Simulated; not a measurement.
# SnO2 with an O vacancy: gradients before and after relaxing the atoms

Start: a supercell of SnO2 (space group Pnnm) built from a computed structure from the Materials Project (it need not be an observed phase), with all atoms left at the host's positions.

```cif
data_structure
_symmetry_space_group_name_H-M 'P 1'
_symmetry_Int_Tables_number 1
_cell_length_a 6.8270
_cell_length_b 6.8270
_cell_length_c 9.7227
_cell_angle_alpha 90.000
_cell_angle_beta 90.000
_cell_angle_gamma 89.067
_cell_volume 453.10
loop_
_atom_site_label
_atom_site_type_symbol
_atom_site_fract_x
_atom_site_fract_y
_atom_site_fract_z
_atom_site_occupancy
Sn1 Sn 0.50000 0.00000 0.16667 1
Sn2 Sn 0.50000 0.00000 0.50000 1
Sn3 Sn 0.50000 0.00000 0.83333 1
Sn4 Sn 0.00000 0.50000 0.16667 1
Sn5 Sn 0.00000 0.50000 0.50000 1
Sn6 Sn 0.00000 0.50000 0.83333 1
Sn7 Sn 0.00000 0.00000 0.00000 1
Sn8 Sn 0.00000 0.00000 0.33333 1
Sn9 Sn 0.00000 0.00000 0.66667 1
Sn10 Sn 0.50000 0.50000 0.00000 1
Sn11 Sn 0.50000 0.50000 0.33333 1
Sn12 Sn 0.50000 0.50000 0.66667 1
O13 O 0.30645 0.01459 0.33333 1
O14 O 0.30645 0.01459 0.66667 1
O15 O 0.80645 0.51459 0.00000 1
O16 O 0.80645 0.51459 0.33333 1
O17 O 0.80645 0.51459 0.66667 1
O18 O 0.48541 0.69355 0.16667 1
O19 O 0.48541 0.69355 0.50000 1
O20 O 0.48541 0.69355 0.83333 1
O21 O 0.98541 0.19355 0.16667 1
O22 O 0.98541 0.19355 0.50000 1
O23 O 0.98541 0.19355 0.83333 1
O24 O 0.51459 0.30645 0.16667 1
O25 O 0.51459 0.30645 0.50000 1
O26 O 0.51459 0.30645 0.83333 1
O27 O 0.01459 0.80645 0.16667 1
O28 O 0.01459 0.80645 0.50000 1
O29 O 0.01459 0.80645 0.83333 1
O30 O 0.69355 0.98541 0.00000 1
O31 O 0.69355 0.98541 0.33333 1
O32 O 0.69355 0.98541 0.66667 1
O33 O 0.19355 0.48541 0.00000 1
O34 O 0.19355 0.48541 0.33333 1
O35 O 0.19355 0.48541 0.66667 1
```

Sites (sets of like atoms) are named by element and the number of their first atom in this list.

Computed with an electronic-structure code: DFT, PBE, plane waves and PAW, scalar-relativistic, collinear spin, 420 eV cutoff, Γ-centred 3×3×2 k-points, Fermi–Dirac smearing 0.01 eV, cell charge +1. Start moments as typed (μB): 0.5 0 0.5 0 0 0 0.5 0 0 0 0 0 0 0 0 0 0 0 0 0 0 0 0 0 0 0 0 0 0 0 0 0 0 0 0 by atom.

The largest force at the start is 1.7 eV/Å. Relaxing the ions at fixed cell moves them by 0.192 Å at most (atom 7, Sn) and 0.093 Å rms.

```
site  atom  moved (Å)   first shell before    first shell after  V_zz before (10²¹ V/m²)  η before
 Sn1     1      0.113   5 O at 2.09–2.10 Å   5 O at 2.02–2.08 Å                    10.25      0.24
 Sn4     4      0.013   6 O at 2.09–2.10 Å   6 O at 2.08–2.11 Å                    -6.07      0.28
 Sn5     5      0.024   6 O at 2.09–2.10 Å   6 O at 2.09–2.11 Å                     5.04      0.94
 Sn7     7      0.192   5 O at 2.09–2.10 Å   5 O at 2.05–2.07 Å                    13.44      0.74
 Sn8     8      0.044   6 O at 2.09–2.10 Å   6 O at 2.07–2.11 Å                    -5.12      0.97
Sn10    10      0.004   6 O at 2.09–2.10 Å        6 O at 2.09 Å                     4.78      0.80
Sn11    11      0.019   6 O at 2.09–2.10 Å   6 O at 2.09–2.12 Å                     5.39      0.67
 O21    21      0.157  3 Sn at 2.09–2.10 Å  3 Sn at 2.07–2.11 Å                   -10.66      0.27
 O27    27      0.051  3 Sn at 2.09–2.10 Å  3 Sn at 2.07–2.11 Å                   -10.93      0.28
 O30    30      0.169  3 Sn at 2.09–2.10 Å  3 Sn at 2.05–2.06 Å                   -12.86      0.28
 O33    33      0.078  3 Sn at 2.09–2.10 Å  3 Sn at 2.08–2.09 Å                   -10.59      0.16
```

Q: What are V_zz and η after the relaxation?

A: 

```tsv
site	atom	V_zz after	η after	change of V_zz
Sn1	1	10.46	0.23	+0.21
Sn4	4	-6.58	0.09	-0.51
Sn5	5	5.47	0.76	+0.43
Sn7	7	13.52	0.72	+0.08
Sn8	8	5.66	0.93	–
Sn10	10	4.32	0.31	-0.46
Sn11	11	5.60	0.40	+0.21
O21	21	-10.44	0.28	+0.22
O27	27	-10.53	0.26	+0.40
O30	30	-12.76	0.08	+0.10
O33	33	-11.27	0.12	-0.68
```

The largest change of V_zz along a kept axis is on O33, from -10.59 to -11.27. The whole tensor moves most on O21, by 2.43 along its most changed direction. In per cent, |V_zz| changes by -10 to +9 on Sn, -4 to +6 on O (all sites that start above 2, bar those whose gradient vanishes or changes sign or whose main axis turns by over 40°). Where |V_zz| stays above 0.1 and the axes keep their order, η moves most on Sn10, from 0.80 to 0.31. On Sn4 V_xx and V_yy change places (or their axes turn by over 50°), so the two values of η hide a larger change. On Sn8 the largest principal value lies along another axis in the second run, so the two V_zz can't be compared directly. The table leaves out 12 of the 23 sites, with |V_zz| up to 12.16; their tensors move by 1.22 at most along any direction. The statements above cover all sites. The host's own positions weren't relaxed first, so part of the change far from the defect can be the host's relaxation.

The defect repeats with the cell of 35 atoms, so it feels its images: sites between two images don't show the values beside a lone defect, and zeros or small values of η there can come from the images' arrangement. O and Sn carry a gradient in the pure host already, so the values there aren't the defect's effect alone. A uniform background compensates the cell's charge. The defect cell has no gap above 0.1 eV on its mesh, so the values can hang on the smearing and the k-mesh. Without spin–orbit coupling (the program notes it for Sn) the gradients can shift by some per cent, and by up to a factor of two, as the program warns. The run lost most of its start moments on Sn; a state with other moments may lie lower.
Before: The neighbours have not yet relaxed around the defect (largest force 1.7 eV/Å), so a real crystal will differ.
After: The relaxation keeps the symmetry of the vacancy's site, so distortions that break it, Jahn–Teller ones too, aren't explored.

Of two timed runs behind this (inputs of 35 atoms), the shorter took 2.2 min of wall time and the longer 5.6 min, on 4 threads of Arm Neoverse V1. Launch command: `dft run input.yaml --threads 4 --pin off --max-ram 8192MiB --backend cpu --events-out ev --progress --plain --runs-dir out`. The machines were shared, and the program was a development build.
